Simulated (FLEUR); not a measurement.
# BeSe (F-43m) in FLEUR: further runs

One crystal, BeSe, is run at these levels: LDA; tasks: equation of state.

Everything below comes from runs of FLEUR MaX-R8.1 (later development tree). Logs are shortened: lines on timing, memory, paths and dates and some standing lists are left out, and cuts for length are marked.

### Step 1. The crystal as given

The structure is cubic, space group F-43m (No. 216). Conventional cell: a = 5.070 Å, b = 5.070 Å, c = 5.070 Å, α = 90.00°, β = 90.00°, γ = 90.00°. Around Se (site symmetry -43m) lie 4 Be at 2.20 Å. Be (site symmetry -43m) has 4 Se at 2.20 Å as nearest neighbours.

### Step 2. Equation of state, LDA, 15.31 Å³/atom (volume scaled by 0.94)

inp.xml reads:

```xml
<?xml version="1.0" encoding="UTF-8" standalone="no"?>
<fleurInput fleurInputVersion="0.39">
   <comment>
      BeSe                                                                                                
   </comment>
   <calculationSetup>
      <cutoffs Kmax="4.64" Gmax="14.4" GmaxXC="14.4" numbands="0"/>
      <scfLoop itmax="60" minDistance="0.00001" maxIterBroyd="15" imix="Anderson" alpha="0.05" precondParam="0.0" spinf="2.0" sdNocoIR="T"/>
      <coreElectrons ctail="T" frcor="F" kcrel="0" coretail_lmax="0"/>
      <xcFunctional name="vwn" relativisticCorrections="F"/>
      <magnetism jspins="1"/>
      <soc l_soc="F" theta="0.0" phi="0.0" spav="F"/>
      <expertModes spex="0" secvar="F"/>
      <geometryOptimization l_f="F" forcealpha="1.0" forcemix="BFGS" epsdisp="0.00001" epsforce="0.00001"/>
      <ldaU l_linMix="F" mixParam="0.05" spinf="1.0"/>
   </calculationSetup>
   <cell>
      <bzIntegration valenceElectrons="20.0" mode="hist" fermiSmearingEnergy="0.00183747">
         <kPointListSelection listName="default-1"/>
         <!-- k-points included here -->
         <xi:include xmlns:xi="http://www.w3.org/2001/XInclude" href="kpts.xml"> </xi:include>
      </bzIntegration>
      <!-- symmetry operations included here -->
      <xi:include xmlns:xi="http://www.w3.org/2001/XInclude" href="sym.xml"> </xi:include>
      <bulkLattice scale="0.9795861087">
         <bravaisMatrix>
            <row-1>    0.0000000000000000     4.7904557258610003     4.7904557258610003</row-1>
            <row-2>    4.7904557258610003     0.0000000000000000     4.7904557258610003</row-2>
            <row-3>    4.7904557258610003     4.7904557258610003     0.0000000000000000</row-3>
         </bravaisMatrix>
      </bulkLattice>
   </cell>
   <atomSpecies>
      <species name="Selenium (Se)" element="Se" atomicNumber="34">
         <mtSphere radius="2.11" gridPoints="721" logIncrement="0.017"/>
         <atomicCutoffs lmax="9" lnonsphr="9"/>
         <electronConfig flipSpins="F">
            <coreConfig>(1s1/2) (2s1/2) (2p1/2) (2p3/2) (3s1/2) (3p1/2) (3p3/2)</coreConfig>
            <valenceConfig>(3d3/2) (3d5/2) (4s1/2) (4p1/2) (4p3/2)</valenceConfig>
            <stateOccupation state="(4p1/2)" spinUp="0.666667" spinDown="0.666667"/>
            <stateOccupation state="(4p3/2)" spinUp="1.333333" spinDown="1.333333"/>
         </electronConfig>
         <energyParameters s="4" p="4" d="4" f="4"/>
         <lo type="SCLO" l="2" n="3" eDeriv="0"/>
         <lo type="SCLO" l="0" n="4" eDeriv="2"/>
         <lo type="SCLO" l="1" n="4" eDeriv="2"/>
         <lo type="SCLO" l="3" n="4" eDeriv="2"/>
      </species>
      <species name="Beryllium (Be)" element="Be" atomicNumber="4">
         <mtSphere radius="1.61" gridPoints="553" logIncrement="0.018"/>
         <atomicCutoffs lmax="8" lnonsphr="8"/>
         <electronConfig flipSpins="F">
            <coreConfig></coreConfig>
            <valenceConfig>(1s1/2) (2s1/2)</valenceConfig>
         </electronConfig>
         <energyParameters s="2" p="2" d="3" f="4"/>
         <lo type="SCLO" l="0" n="1" eDeriv="0"/>
         <lo type="SCLO" l="1" n="2" eDeriv="2"/>
         <lo type="SCLO" l="2" n="3" eDeriv="2"/>
      </species>
   </atomSpecies>
   <atomGroups>
      <atomGroup species="Selenium (Se)">
         <relPos label="                   1">-1.000/4.000 -1.000/4.000 -1.000/4.000</relPos>
         <force calculate="T" relaxXYZ="TTT"/>
      </atomGroup>
      <atomGroup species="Beryllium (Be)">
         <relPos label="                   2">.0000000000 .0000000000 .0000000000</relPos>
         <force calculate="T" relaxXYZ="TTT"/>
      </atomGroup>
   </atomGroups>
   <output dos="F" band="F" slice="F">
      <checks vchk="F" cdinf="F"/>
      <bandDOS minEnergy="-.5*Htr" maxEnergy="0.5*Htr" sigma="0.015" storeEVData="T"/>
      <vacuumDOS vacdos="F" integ="F" star="F" nstars="0" locx1="0.0" locy1="0.0" locx2="0.0" locy2="0.0" nstm="0" tworkf="0.0"/>
      <unfoldingBand unfoldBand="F" supercellX="1" supercellY="1" supercellZ="1"/>
      <plotting iplot="0" polar="F">
         <plot TwoD="T" vec1="  1.0  0.0  0.0" vec2="  0.0  1.0  0.0" vec3="  0.0  0.0  1.0" zero="  0.0  0.0  0.0" file="plot"/>
      </plotting>
      <chargeDensitySlicing numkpt="0" minEigenval="0.0" maxEigenval="0.0" nnne="0" pallst="F"/>
      <specialOutput eonly="F"/>
      <moessbauerParams electricFieldGradient="T" isomerShift="T" coreHyperfine="T" valenceHyperfine="T"/>
      <magneticCircularDichroism mcd="F" energyLo="-10.0" energyUp="0.0"/>
   </output>
  <!-- We include the file relax.xml here to enable relaxations (see documentation) -->
  <xi:include xmlns:xi="http://www.w3.org/2001/XInclude" href="relax.xml"> <xi:fallback/> </xi:include>
</fleurInput>
```

Potentials or basis: all-electron, FLAPW.

Run with:

```bash
inpgen -f crystal.txt -profile fastHighL
# inp.xml edited to the form shown
fleur_MPI
```

The program printed:

```text
Welcome to FLEUR        (www.flapw.de)
      MaX-Release 8.1          (www.max-centre.eu)

 ========== k-point set info ==========
 Selected k-point list: default-1
 k-point list type: mesh
 9 x 9 x 9
 Number of k points: 35

 ------------Calculation Setup---------------------------
 Number of MPI-tasks      :            1
 Number of PE/node        :            1
 Number of OMP-threads    :            1
 Most efficient MPI parallelization for:
           1           5           7          35
 Additional eigenvalue parallelization possible
 Number of basis functions:          412
 Approximate size of matrices (H+S) per k-point:         0.005 GB
 --------------------------------------------------------
Nuclear radius smaller than smallest radial mesh point for atom type 2 -- skipping its core isomer shift
Nuclear radius smaller than smallest radial mesh point for atom type 2 -- skipping its isomer shift
 Iteration:     1   Distance:       8.13413648 me/bohr^3
Nuclear radius smaller than smallest radial mesh point for atom type 2 -- skipping its core isomer shift
Nuclear radius smaller than smallest radial mesh point for atom type 2 -- skipping its isomer shift
 Iteration:     2   Distance:       7.65926132 me/bohr^3
Nuclear radius smaller than smallest radial mesh point for atom type 2 -- skipping its core isomer shift
Nuclear radius smaller than smallest radial mesh point for atom type 2 -- skipping its isomer shift
 Iteration:     3   Distance:       1.08656737 me/bohr^3
Nuclear radius smaller than smallest radial mesh point for atom type 2 -- skipping its core isomer shift
Nuclear radius smaller than smallest radial mesh point for atom type 2 -- skipping its isomer shift
 Iteration:     4   Distance:       0.71454773 me/bohr^3
Nuclear radius smaller than smallest radial mesh point for atom type 2 -- skipping its core isomer shift
Nuclear radius smaller than smallest radial mesh point for atom type 2 -- skipping its isomer shift
 Iteration:     5   Distance:       0.29735810 me/bohr^3
Nuclear radius smaller than smallest radial mesh point for atom type 2 -- skipping its core isomer shift
Nuclear radius smaller than smallest radial mesh point for atom type 2 -- skipping its isomer shift
 Iteration:     6   Distance:       0.09442255 me/bohr^3
Nuclear radius smaller than smallest radial mesh point for atom type 2 -- skipping its core isomer shift
Nuclear radius smaller than smallest radial mesh point for atom type 2 -- skipping its isomer shift
 Iteration:     7   Distance:       0.07732485 me/bohr^3
Nuclear radius smaller than smallest radial mesh point for atom type 2 -- skipping its core isomer shift
Nuclear radius smaller than smallest radial mesh point for atom type 2 -- skipping its isomer shift
 Iteration:     8   Distance:       0.02088568 me/bohr^3
Nuclear radius smaller than smallest radial mesh point for atom type 2 -- skipping its core isomer shift
Nuclear radius smaller than smallest radial mesh point for atom type 2 -- skipping its isomer shift
 Iteration:     9   Distance:       0.00284022 me/bohr^3
Nuclear radius smaller than smallest radial mesh point for atom type 2 -- skipping its core isomer shift
Nuclear radius smaller than smallest radial mesh point for atom type 2 -- skipping its isomer shift
 Iteration:    10   Distance:       0.00167424 me/bohr^3
Nuclear radius smaller than smallest radial mesh point for atom type 2 -- skipping its core isomer shift
Nuclear radius smaller than smallest radial mesh point for atom type 2 -- skipping its isomer shift
 Iteration:    11   Distance:       0.00008307 me/bohr^3
Nuclear radius smaller than smallest radial mesh point for atom type 2 -- skipping its core isomer shift
Nuclear radius smaller than smallest radial mesh point for atom type 2 -- skipping its isomer shift
 Iteration:    12   Distance:       0.00008865 me/bohr^3
Nuclear radius smaller than smallest radial mesh point for atom type 2 -- skipping its core isomer shift
Nuclear radius smaller than smallest radial mesh point for atom type 2 -- skipping its isomer shift
 Iteration:    13   Distance:       0.00000187 me/bohr^3

 ********************************************************************
 Run finished successfully
 Stop message:
   all done
 ********************************************************************
```

Run time: 79 s. Hardware: 1 thread of Intel Xeon at 2.50GHz (Skylake/Cascade Lake), shared host; peak memory 0.06 GiB.

What came out:

| Item | Value |
| --- | --- |
| Free energy | -66443.8284 eV |
| Band gap on the k mesh | 2.34 eV, indirect (least direct gap 4.93 eV) |
| Valence electrons inside the program's atomic spheres | Se 13.81; Be 2.62 (radii Se 2.11, Be 1.61 bohr) |

Caveat: an odd mesh through Γ misses points on the zone boundary, where band edges often lie.

### Step 3. Equation of state, LDA, 15.64 Å³/atom (volume scaled by 0.96)

Edit inp.xml of step 2 so:

```diff
@@ -24,3 +24,3 @@
       <xi:include xmlns:xi="http://www.w3.org/2001/XInclude" href="sym.xml"> </xi:include>
-      <bulkLattice scale="0.9795861087">
+      <bulkLattice scale="0.9864848297">
          <bravaisMatrix>
```

Potentials or basis: all-electron, FLAPW.

Run with:

```bash
inpgen -f crystal.txt -profile fastHighL
# inp.xml edited to the form shown
fleur_MPI
```

It took 89 s on 1 thread of Intel Xeon at 2.50GHz (Skylake/Cascade Lake), shared host; peak memory 0.06 GiB.

Results (log left out):

```yaml
Free_energy: -66443.8504 eV
Band_gap_on_the_k_mesh: 2.38 eV, indirect (least direct gap 4.80 eV)
Valence_electrons_inside_the_program's_atomic_spheres: Se 13.79; Be 2.60 (radii Se 2.11, Be 1.61 bohr)
```

Caveat: an odd mesh through Γ misses points on the zone boundary, where band edges often lie.

### Step 4. Equation of state, LDA, 16.29 Å³/atom

Edit inp.xml of step 3 so:

```diff
@@ -24,3 +24,3 @@
       <xi:include xmlns:xi="http://www.w3.org/2001/XInclude" href="sym.xml"> </xi:include>
-      <bulkLattice scale="0.9864848297">
+      <bulkLattice scale="1.0000000000">
          <bravaisMatrix>
```

Run with:

```bash
inpgen -f crystal.txt -profile fastHighL
# inp.xml edited to the form shown
fleur_MPI
```

Run time: 92 s. Hardware: 1 thread of Intel Xeon at 2.50GHz (Skylake/Cascade Lake), shared host; peak memory 0.06 GiB.

Results (log left out):

```
Free energy                                           : -66443.8694 eV
Band gap on the k mesh                                : 2.47 eV, indirect (least direct gap 4.49 eV)
Valence electrons inside the program's atomic spheres : Se 13.76; Be 2.57 (radii Se 2.11, Be 1.61 bohr)
```

Caveat: an odd mesh through Γ misses points on the zone boundary, where band edges often lie.

### Step 5. Equation of state, LDA, 16.94 Å³/atom (volume scaled by 1.04)

Edit inp.xml of step 4 so:

```diff
@@ -24,3 +24,3 @@
       <xi:include xmlns:xi="http://www.w3.org/2001/XInclude" href="sym.xml"> </xi:include>
-      <bulkLattice scale="1.0000000000">
+      <bulkLattice scale="1.0131594038">
          <bravaisMatrix>
```

Run with:

```bash
inpgen -f crystal.txt -profile fastHighL
# inp.xml edited to the form shown
fleur_MPI
```

It took 91 s on 1 thread of Intel Xeon at 2.50GHz (Skylake/Cascade Lake), shared host; peak memory 0.06 GiB.

The run converged. Its results:

* Free energy: -66443.8604 eV
* Band gap on the k mesh: 2.55 eV, indirect (least direct gap 4.20 eV)
* Valence electrons inside the program's atomic spheres: Se 13.74; Be 2.55 (radii Se 2.11, Be 1.61 bohr)

Caveat: an odd mesh through Γ misses points on the zone boundary, where band edges often lie.

### Step 6. Equation of state, LDA, 17.27 Å³/atom (volume scaled by 1.06)

Edit inp.xml of step 5 so:

```diff
@@ -24,3 +24,3 @@
       <xi:include xmlns:xi="http://www.w3.org/2001/XInclude" href="sym.xml"> </xi:include>
-      <bulkLattice scale="1.0131594038">
+      <bulkLattice scale="1.0196128224">
          <bravaisMatrix>
```

Potentials or basis: all-electron, FLAPW.

Run with:

```bash
inpgen -f crystal.txt -profile fastHighL
# inp.xml edited to the form shown
fleur_MPI
```

It took 95 s on 1 thread of Intel Xeon at 2.50GHz (Skylake/Cascade Lake), shared host; peak memory 0.07 GiB.

The run converged. Its results:

| Item | Value |
| --- | --- |
| Free energy | -66443.8471 eV |
| Band gap on the k mesh | 2.59 eV, indirect (least direct gap 4.06 eV) |
| Valence electrons inside the program's atomic spheres | Se 13.73; Be 2.53 (radii Se 2.11, Be 1.61 bohr) |

Caveat: an odd mesh through Γ misses points on the zone boundary, where band edges often lie.

### Step 7. Equation of state, LDA

This step only gathers the single runs of the series.

What came out:

```yaml
Equilibrium_volume: 16.39 Å³/atom
Bulk_modulus: 84 GPa
Pressure_derivative_of_the_bulk_modulus: "4.1 (rough: it moves with the points fitted)"
```

Energy against volume, from the lowest point:
```tsv
volume (Å³/atom)	energy (meV/atom)
15.313	20.52
15.639	9.54
16.290	0.00
16.942	4.51
17.268	11.18
```
